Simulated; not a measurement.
The system is TiTe2.

```
Te Ti
1.0
     3.77700    0.00000    0.00000
    -1.88850    3.27098    0.00000
     0.00000    0.00000    6.49800
Te Ti
2 1
Cartesian
  0.0000 2.1807 4.7903
  1.8885 1.0903 1.7077
  0.0000 0.0000 0.0000
```

| Property | Result |
| --- | --- |
| Program | unnamed code |
| Task | relaxation of cell and atoms |
| Functional | PBE |
| Potentials or basis | built-in PAW |
| Cutoff | 420 eV (not typed: the program's choice for these potentials) |
| k mesh | 8 × 8 × 4 |
| Occupations | fermi-dirac, width 0.05 eV |
| Spin | no spin polarisation |
| Hubbard terms | Ti d U = 4 eV |

At the start: volume 26.76 Å³/atom.

Problem. How do energy, volume and symmetry change on relaxing?

Solution. It ends after 12 steps and the volume is 33.55 Å³/atom (+25.4 %); space group P-3m1 (No. 164, to 0.05 Å).

The path:
| step | energy change (eV) | largest force (eV/Å) | volume (Å³) |
| --- | --- | --- | --- |
| 1 | 0.0000 | 0.1143 | 80.28 |
| 2 | -0.1485 | 0.0017 | 91.74 |
| 3 | -0.1551 | 0.0158 | 93.50 |
| 4 | -0.1597 | 0.0326 | 96.00 |
| 5 | -0.1598 | 0.0312 | 96.76 |
| 6 | -0.1599 | 0.0001 | 96.74 |
| 7 | -0.1647 | 0.0003 | 96.74 |
| 8 | -0.1656 | 0.0009 | 97.94 |
| 9 | -0.1659 | 0.0020 | 98.89 |
| 10 | -0.1660 | 0.0035 | 100.23 |
| 11 | -0.1659 | 0.0007 | 100.66 |
| 12 | -0.1664 | 0.0006 | 100.66 |

Final structure:
```
Te Ti
1.0
     3.95345    0.00000    0.00000
    -1.97672    3.42379    0.00000
     0.00000    0.00000    7.43629
Te Ti
2 1
Direct
  0.33333 0.66667 0.77475
  0.66667 0.33333 0.22525
  0.00000 0.00000 0.00000
```

Caveat: the volume moved by over 15 %; the plane-wave basis is chosen anew once the cell has moved, so the energies of steps on either side of that aren't comparable; this functional lacks dispersion, which binds the layers, so the pressure and a relaxed spacing across them are unreliable, and here the layers came unbound; the U is typed as a test and isn't derived for this compound.

Time and hardware: the PBE+U cell relaxation behind this (3 atoms in its input) took 37 s on 2 threads of Arm Neoverse V2, with a peak memory of 0.48 GiB. Launch command: `dft run input.yaml --threads 2 --pin off --max-ram 5632MiB --backend cpu --events-out ev --progress --plain --runs-dir out`. The host was shared, and the program was a development build.
